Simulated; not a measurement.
AlClO: do the settings matter for the field gradients?

This input was run with an electronic-structure code:

```yaml
crystal:
  lattice:
    - [3.61, 0.0, 0.0]
    - [0.0, 3.62, 0.0]
    - [0.0, 0.0, 7.67]
  atoms:
    - { symbol: Al, position: [0.0, 0.5, 0.1098933283] }
    - { symbol: Al, position: [0.5, 0.0, 0.8901066717] }
    - { symbol: Cl, position: [0.5, 0.5, 0.3161718041] }
    - { symbol: Cl, position: [0.0, 0.0, 0.6838281959] }
    - { symbol: O, position: [0.5, 0.5, 0.9473631479] }
    - { symbol: O, position: [0.0, 0.0, 0.0526368521] }
kpoints:
  mp_grid: { grid: [5, 5, 3] }
scf:
  occupations: { method: fermi_dirac, width: 0.02 }
hamiltonian:
  xc: pbe
  pseudopotentials: { kind: paw }
output:
  forces: true
  stress: true
  populations: true
  efg:
    quadrupole_moments_barn: { Al: 0.1466, Cl: -0.08112, O: -0.02558 }
    contact_densities: true
basis:
  ecutwfc: "250 eV"
```

It converged. Of its output the block on the nuclei alone is shown, without the SCF iterations, energies, forces and stress (one atom of each set):

```
--- PAW observables at the nuclei: V_zz in 10²¹ V/m², potentials from the cell's mean, atoms counted from 1 ---
  atom   1  Al V_zz =    -4.046895   η = 0.2915   by run symmetry: allowed   C_q = -14.3453 MHz
            electrostatic potential = -1223.901484 V   contact ρ = 10078.935772 e/Å³
  atom   3  Cl V_zz =   +12.526888   η = 0.9165   by run symmetry: allowed   C_q = -24.5712 MHz
            electrostatic potential = -1774.144763 V   contact ρ = 24095.237770 e/Å³
  atom   5  O  V_zz =    -3.651219   η = 0.8549   by run symmetry: allowed   C_q = +2.2584 MHz
            electrostatic potential = -616.455358 V   contact ρ = 2156.571240 e/Å³
```

(1) Can these gradients be trusted, and how do they compare with a run on standard settings?

Results:

(1) Not as converged values. Against the standard input the change is `basis.ecutwfc`: not typed → 250 eV. A site carries the number of its first atom; V_zz in 10²¹ V/m².

```tsv
site	V_zz standard	η standard	V_zz here	η here
Al	-4.08	0.29	-4.05	0.29
Cl	12.59	0.91	12.53	0.92
O	-4.25	0.92	-3.65	0.85
```

The largest change of V_zz is on O, from -4.25 to -3.65. In per cent, |V_zz| changes by -1 on Al, 0 on Cl, -14 on O (all sites that start above 0.5). At these positions, which the reference run relaxed to, the changed run has forces up to 0.3 eV/Å, so its atoms aren't at their own equilibrium. New warnings: cutoff below recommended. In the changed run the cutoff of 250 eV lies below the one recommended for these PAW files, so its values aren't converged ones.

On the reference run: At this cell the PBE pressure is -7 GPa (principal stresses up to 16 GPa in size), so it isn't the equilibrium cell of PBE. The entry's cell may itself be off.

Time and hardware: of two timed runs behind this (inputs of 6 atoms), the shorter needed 1.9 s of wall time and the longer 7.3 s, on one thread of Intel Xeon 6975P-C (Granite Rapids). Launch command: `dft run input.yaml --threads 1 --pin off --max-ram 2560MiB --backend cpu --events-out ev --progress --plain --runs-dir out`. The hosts were shared, so the times are rough. The program was a development build.
